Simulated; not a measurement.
## Two states of NiF$_{2}$

```
CELL_PARAMETERS angstrom
4.63643 0.00000 0.00000
0.00000 4.63643 0.00000
0.00000 0.00000 3.07480
ATOMIC_POSITIONS crystal
F 0.30369 0.30369 0.00000
F 0.19631 0.80369 0.50000
F 0.69631 0.69631 0.00000
F 0.80369 0.19631 0.50000
Ni 0.00000 0.00000 0.00000
Ni 0.50000 0.50000 0.50000
```

Level: r2SCAN, with U_eff = 6.73 eV on Ni d (all-electron-ortho-atomic projectors); 500 eV; 4×4×6 (shifted by 0.5, 0.5, 0 steps) mesh; gaussian occupations (width 0.1271 eV); the program, fixed geometry. The cell carries a charge of -1 e on a uniform background.

State A: Ni5 up, Ni6 up (collinear spin). State B: Ni5 up, Ni6 down (collinear spin).

**Question.** Compare the two self-consistent states.

**Answer.** They are level within 1 meV an atom.

| state | free energy (meV/atom) | largest moment in a small sphere (μB) | net moment (μB/cell) | gap on mesh (eV) | pressure (GPa) | largest force (eV/Å) |
| --- | --- | --- | --- | --- | --- | --- |
| A | 0.0 | 1.75 | 3.00 | 1.25 | n/a | 2.03 |
| B | 0.9 | 1.76 | 1.00 | 1.31 | n/a | 2.11 |

Origin: a database entry at a rescaled volume. Caveats: the state breaks the symmetry of the cell; atoms or cell far from equilibrium; charged cell with a uniform background; the mesh misses a band edge that the path finds; gaps of Fe, Co and Ni magnets come out low on these datasets; an odd or shifted mesh can miss the band edges, so this level's true gap may be smaller.

Time and hardware: of two timed runs behind this (inputs of 6 atoms), the shorter took 3.9 min of wall time and the longer 4.4 min, on one thread (processor not recorded). The program was a development build.
